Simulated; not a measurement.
# Ni3Ge: convergence and cost

One table from this session's results is given with a row withheld; the runs are named, their logs left out.

Program: an electronic-structure code. Level of theory: DFT r2SCAN, scalar-relativistic, plane waves, PAW for the base; runs at other levels say so in their headings and inputs. These are calculated values, not measurements.

### Starting point

Symmetry: Pm-3m, No. 221, cubic system. Conventional cell: a = 3.530 Å, b = 3.530 Å, c = 3.530 Å, α = 90.00°, β = 90.00°, γ = 90.00°. Around Ni (site symmetry 4/mmm) lie 8 Ni at 2.50 Å and 4 Ge at 2.50 Å. Around Ge (site symmetry m-3m) lie 12 Ni at 2.50 Å.

Coordinates:

```
CELL_PARAMETERS angstrom
3.53033 0.00000 0.00000
0.00000 3.53033 0.00000
0.00000 0.00000 3.53033
ATOMIC_POSITIONS crystal
Ni 0.50000 0.00000 0.50000
Ni 0.00000 0.50000 0.50000
Ni 0.50000 0.50000 0.00000
Ge 0.00000 0.00000 0.00000
```

The structure comes from the Materials Project (structure only); it is used as listed.

### The base run, which the others are set against

input.yaml reads:

```yaml
crystal:
  lattice:
    - [3.5303341067, 0.0, 0.0]
    - [0.0, 3.5303341067, 0.0]
    - [0.0, 0.0, 3.5303341067]
  atoms:
    - { symbol: Ni, position: [0.5, 0.0, 0.5] }
    - { symbol: Ni, position: [0.0, 0.5, 0.5] }
    - { symbol: Ni, position: [0.5, 0.5, 0.0] }
    - { symbol: Ge, position: [0.0, 0.0, 0.0] }
basis:
  ecutwfc: 500
kpoints:
  mp_grid: { grid: [12, 12, 12] }
hamiltonian:
  xc: r2scan
scf:
  occupations: { method: gaussian, width: 0.1 }
output:
  forces: true
  stress: true
  eigenvalues: true
  populations: true
  write_density: true
  write_potential: true
  elf: true
  volumetric_format: npy
```

It was run beforehand and gave: -5459.9384 eV/atom at zero smearing, pressure 0.42 GPa, largest force 0.000 eV/Å, no gap on the mesh, in 9 SCF cycles and 44 s.

The first run:

input.yaml reads:

```yaml
crystal:
  lattice:
    - [3.5303341067, 0.0, 0.0]
    - [0.0, 3.5303341067, 0.0]
    - [0.0, 0.0, 3.5303341067]
  atoms:
    - { symbol: Ni, position: [0.5, 0.0, 0.5] }
    - { symbol: Ni, position: [0.0, 0.5, 0.5] }
    - { symbol: Ni, position: [0.5, 0.5, 0.0] }
    - { symbol: Ge, position: [0.0, 0.0, 0.0] }
basis:
  ecutwfc: 420
kpoints:
  mp_grid: { grid: [12, 12, 12] }
hamiltonian:
  xc: lda
scf:
  occupations: { method: gaussian, width: 0.1 }
output:
  forces: true
  stress: true
  eigenvalues: true
relax:
  adjacent_minimum: "off"
  f_tol: 0.01
  max_steps: 60
  cell: { stress_tol: 0.05 }
```

Started as:

```
dft run input.yaml --threads 1 --pin off --max-ram 2560MiB --backend cpu --events-out ev --progress --plain --runs-dir out
```

Steps of the session up to this table: Relaxation, functional: LDA; Relaxation, functional: PBEsol; Relaxation, functional: PBE; Relaxing with functional r2SCAN.

One of the session's tables, all rows but one given; the rest of the session is left out.

It belongs to the step «The sweep of the functional of a full relaxation side by side». 

```
functional  a (Å)  volume (Å³/atom)
       LDA      ?                 ?
    PBEsol  3.525             10.95
       PBE  3.578             11.45
    r2SCAN  3.533             11.02
```

Q: Estimate the row for LDA from the others.

The run gave: a (Å): 3.489; volume (Å³/atom): 10.62. In the column «a (Å)» it is the lowest.

Caveats from the session: The final runs have no spin polarisation, so a magnetic state may lie lower.

Wall time of the runs with 4 atoms in the input, where recorded: r2SCAN single point, 14 s; PBEsol cell relaxation, 69 s; PBE cell relaxation, 82 s; LDA cell relaxation, 90 s; r2SCAN cell relaxation, 2.4 min. They ran on one thread of Intel Xeon 6975P-C (Granite Rapids) or Intel Xeon at 2.5 GHz (Skylake/Cascade Lake). This isn't a like-for-like benchmark. The hosts were shared with other jobs. The program was a development build.
